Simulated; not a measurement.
**Relaxation: MnAu2**

The input file (plane waves):

```yaml
crystal:
  lattice:
    - [0.0, 3.416753, 0.0]
    - [3.416753, 0.0, 0.0]
    - [1.708376, 1.708376, -4.364665]
  atoms:
    - { symbol: Mn, position: [0.0, 0.0, 0.0] }
    - { symbol: Au, position: [0.35, 0.35, 0.3] }
    - { symbol: Au, position: [0.65, 0.65, 0.7] }
  symmetry: { tolerance: 0.0003 }
kpoints:
  mp_grid: { grid: [6, 6, 6], shift: [0, 0, 0] }
magnetization:
  spin_polarized: false
scf:
  occupations: { method: fermi_dirac }
  mixing_beta: 400
  max_iter: 75
hamiltonian:
  pseudopotentials: { kind: paw }
  xc: pbe
basis:
  ecutwfc: 420
output:
  forces: true
  stress: true
  eigenvalues: true
relax:
  max_steps: 40
  cell: {}
```

The command:

```bash
dft run input.yaml --threads 1 --pin off --max-ram 2560MiB --backend cpu --events-out ev --progress --plain --runs-dir out
```

Origin of the cell: a database entry, scaled a little.

Output:

```
Error: YAML parse error: error: line 17 column 3: unknown field `mixing_beta`, expected one of max_iter, algorithm, n_extra_bands, self_checks, convergence, lower_state_search, omitted_lower_state_checks, lower_solution_reach, mixing, occupations, eigensolver, initial_density, exx
  --> <input>:17:3
   |
15 | scf:
16 |   occupations: { method: fermi_dirac }
17 |   mixing_beta: 400
   |   ^ unknown field `mixing_beta`, expected one of max_iter, algorithm, n_extra_bands, self_checks, convergence, lower_state_search, omitted_lower_state_checks, lower_solution_reach, mixing, occupations, eigensolver, initial_density, exx
18 |   max_iter: 75
19 | hamiltonian:
   |
```

Question: Why did it fail?

Answer: It holds a keyword of another program: `scf.mixing_beta` typed as 400. The input was rejected before any iteration.

Run time: the run behind this (3 atoms in its input) lasted 0.05 s of wall time on one thread of AMD EPYC 7R13 (Zen 3). The host was shared, and the program was a development build.
